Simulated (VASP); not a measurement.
Input of a VASP 6.6.1 run:

File INCAR:

```
  PREC = Accurate
  ENCUT = 520
  EDIFF = 1E-6
  ISMEAR = 0
  SIGMA = 0.02
  LREAL = False
  LASPH = True
  NELM = 60
  ALGO = Normal
  ISIF = 2
  LWAVE = False
  LCHARG = False
  GGA = PS
  ICORELEVEL = 1
```

The input KPOINTS:

```
regular mesh
0
Gamma
  5 5 5
```

File POSCAR:

```
IrO2
1.0
    4.9033745779      0.0000000000      0.0000000000
    0.0000000000      4.9033745779      0.0000000000
    0.0000000000      0.0000000000      4.9033745779
Ir O
4 8
Direct
    0.0000000000      0.0000000000      0.0000000000
    0.0000000000      0.5000000000      0.5000000000
    0.5000000000      0.0000000000      0.5000000000
    0.5000000000      0.5000000000      0.0000000000
    0.3498653600      0.3498653600      0.3498653600
    0.6501346400      0.8498653600      0.1501346400
    0.1501346400      0.6501346400      0.8498653600
    0.8498653600      0.1501346400      0.6501346400
    0.6501346400      0.6501346400      0.6501346400
    0.3498653600      0.1501346400      0.8498653600
    0.8498653600      0.3498653600      0.1501346400
    0.1501346400      0.8498653600      0.3498653600
```

Potentials or basis: VASP PAW PBE potentials, release 64 (Ir, O).

Command:

```sh
$ cat potpaw_PBE.64/Ir/POTCAR potpaw_PBE.64/O/POTCAR > POTCAR
$ mpirun -np 1 vasp_std > vasp.out
```

(1) Predict the pressure.

(2) What does it give for the band gap on the k mesh?

(3) Predict the largest force.

Results:

(1) -5.4 GPa.

(2) none (metal or under the smearing width).

(3) 0.049 eV/Å.

Caveat: the PAW data sets were made with another functional, which shifts forces and pressure a little.

The VASP run behind this (12 atoms in its input) took 31 s on one MPI rank of Intel Xeon 6975P-C (Granite Rapids). The host was shared, so the time is rough.
